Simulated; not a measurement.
**Does relaxation matter for the field gradients of BiSBr?**

Start: a COD entry.

Space group Pnma (No. 62); a = 8.0200, b = 4.0100, c = 9.7000 Å.

| site | Wyckoff | site symmetry | x | y | z |
| --- | --- | --- | --- | --- | --- |
| Bi | 4c | .m. | 0.1380 | 0.2500 | 0.8650 |
| S | 4c | .m. | 0.8000 | 0.2500 | 0.9600 |
| Br | 4c | .m. | 0.4800 | 0.2500 | 0.1800 |

One atom of each set is listed.

The numbers come from a DFT calculation (PBE, plane waves and PAW, scalar-relativistic, 420 eV cutoff, Γ-centred 4×7×3 k-points, Fermi–Dirac smearing 0.02 eV).

The largest force at the start is 1.6 eV/Å. Relaxing the ions at fixed cell moves them by 0.299 Å at most (atom 8, S) and 0.231 Å rms.

```json
{"site": "Bi", "moved (Å)": "0.084", "first shell before": "3 S at 2.67–2.86 Å, 2 Br at 2.85 Å", "first shell after": "4 S at 2.64–3.37 Å, 4 Br at 3.05–3.43 Å", "V_zz before (10²¹ V/m²)": "19.99", "η before": "0.06"}
{"site": "S", "moved (Å)": "0.299", "first shell before": "3 Bi at 2.67–2.86 Å", "first shell after": "3 Bi at 2.64–2.71 Å", "V_zz before (10²¹ V/m²)": "-2.98", "η before": "0.91"}
{"site": "Br", "moved (Å)": "0.254", "first shell before": "2 Bi at 2.85 Å, angle 89°", "first shell after": "4 Bi at 3.05–3.43 Å", "V_zz before (10²¹ V/m²)": "-15.64", "η before": "0.01"}
```

(1) What are V_zz and η after the relaxation?

Results:

(1) 

```tsv
site	V_zz after	η after	change of V_zz
Bi	-25.0	0.45	-45.00
S	-3.89	0.62	-0.91
Br	-16.48	0.53	-0.84
```

The largest change of V_zz is on Bi, from 19.99 to -25.0. In per cent, |V_zz| changes by +30 on S, +5 on Br (all sites that start above 0.5, bar those whose gradient vanishes or changes sign or whose main axis turns by over 40°). Where |V_zz| stays above 0.1, η moves most on Br, from 0.01 to 0.53. V_zz changes sign on Bi (axis turned by 41°).

Spin–orbit coupling is left out, which by the program's warning shifts gradients at and beside heavy atoms such as Bi by some per cent, and by up to a factor of two.

Time and hardware: of two timed runs behind this (inputs of 12 atoms), the shorter took 55 s of wall time and the longer 3 min, on one thread of Arm Neoverse V1. Launch command: `dft run input.yaml --threads 1 --pin off --max-ram 2560MiB --backend cpu --events-out ev --progress --plain --runs-dir out`. The hosts were shared, and the program was a development build.
